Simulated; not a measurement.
**From the elastic tensor of ZrOs to moduli and sound speeds**

These are results of DFT PBEsol, scalar-relativistic, plane waves, PAW, not measurements. Cutoff 420 eV, 14×14×14 k-points (Γ-centred), Fermi-Dirac smearing of 0.15 eV. No spin polarisation.

The structure is cubic, space group Pm-3m (No. 221). Conventional cell: a = 3.247 Å, b = 3.247 Å, c = 3.247 Å, α = 90.00°, β = 90.00°, γ = 90.00°. Zr (site symmetry m-3m) is surrounded by 8 Os at 2.81 Å. Around Os (site symmetry m-3m) lie 8 Zr at 2.81 Å.

In a metal, frequencies and elastic constants depend on the k mesh and the smearing, soft modes and shear constants most. Spin–orbit coupling is left out, which can shift energies with elements as heavy as these.

Relaxed-ion constants (GPa, on the Cartesian axes of the calculation):
C11 = 387.7, C12 = 143.1, C13 = 143.1, C22 = 387.7, C23 = 143.1, C33 = 387.7, C44 = 95.4, C55 = 95.4, C66 = 95.4 GPa; the others vanish.

Density 13.654 g/cm³; 2 atoms in 34.23 Å³.

The values that follow are for a polycrystal of randomly turned grains, by Hill's mean where one number stands.

With S = C⁻¹: B_V = (C11+C22+C33+2(C12+C13+C23))/9, G_V = (C11+C22+C33−C12−C13−C23+3(C44+C55+C66))/15, 1/B_R = S11+S22+S33+2(S12+S13+S23), 15/G_R = 4(S11+S22+S33−S12−S13−S23)+3(S44+S55+S66); Hill is their mean. Then v_l = √((B+4G/3)/ρ), v_t = √(G/ρ), v_m = [(2/v_t³+1/v_l³)/3]^(−1/3) and Θ = (ħ/k_B)·v_m·(6π²n/V)^(1/3) for n atoms in the volume V; E = 9BG/(3B+G), ν = (3B−2G)/(2(3B+G)) and A^U = 5G_V/G_R + B_V/B_R − 6.

```json
{"Bulk modulus, Voigt / Reuss / Hill": "224.6 / 224.6 / 224.6 GPa", "Shear modulus, Voigt / Reuss / Hill": "106.2 / 104.6 / 105.4 GPa", "Young's modulus": "273 GPa", "Poisson ratio": "0.297", "Pugh ratio B/G": "2.13 (over 1.75, the rule of thumb for ductile)", "Universal anisotropy index": "0.07", "Longitudinal and transverse sound speeds": "5171 and 2778 m/s", "Debye temperature from the mean sound speed": "358 K"}
```

Cost: 1 run of about 1.7 core-minutes, on Arm Neoverse V1 (shared hosts).